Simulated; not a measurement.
ScAg: pressure against volume scale

All results are calculated. Periodic Kohn-Sham DFT of a crystal at fixed atoms, scaled to volume_scale times the given cell; pressure positive in compression, energy less spherical unpolarised free atoms, largest_vzz the field gradient of largest size among the nuclei.

The cell before it is scaled or strained (space group Pm-3m, No. 221):
```
cell vectors (Å)
   3.4120     0.0000     0.0000
   0.0000     3.4120     0.0000
   0.0000     0.0000     3.4120
atoms (fractions of the cell vectors)
Sc  0.50000  0.50000  0.50000
Ag  0.00000  0.00000  0.00000
```

Settings of every row: method frozen-core PAW; functional PBE; relativity scalar; k mesh 12x12x12; filling fermi-dirac; smearing width 0.03 eV; wave cutoff 420 eV; paw set soft_2.

Atom start moment: 0 on all atoms.

| row | volume scale | V (Å³/atom) | pressure (GPa) |
| --- | --- | --- | --- |
| 1 | 0.96 | 19.066 | 5.895 |
| 2 | 0.98 | 19.464 | 3.772 |
| 3 | 1 | 19.861 | 1.869 |
| 4 | 1.02 | 20.258 | 0.164 |
| 5 | 1.04 | 20.655 | ? |

Question: what pressure should row 5 give?

Worked fit of pressure. Take u = (V_r/V)^(2/3) − 1 with V_r = 19.663 Å³ an atom, which is twice the finite (Eulerian) strain; such expansions in the strain, on which the Birch-Murnaghan equation of state is built, carry the rest volume and the bulk modulus. The shown rows have u = 0.02077, 0.0068, -0.00666, -0.01968. Least squares give pressure = 2.793 + 141.263 × u + 389.74 × u² GPa; a straight line predicts inner rows, each left out in turn, worse (root mean square 0.1 against 0.00096 GPa). All shown rows lie on it to the printed digit. The withheld row has u = -0.03228, so the fit gives 2.793 + 141.263 × (-0.03228) + 389.74 × (-0.03228)² = -1.361 GPa.

The calculation gave -1.364 GPa. The fit lies 0.003 GPa (0.041 % of the column's range) above it; its largest miss of a shown row is 0.000 GPa. This row lies beyond the range of the fit.

Cost: 5 timed runs behind this (inputs of 2 atoms) took 2.7 to 9.6 s of wall time each (median 2.7 s), on one thread (processor not recorded). The program was a development build.
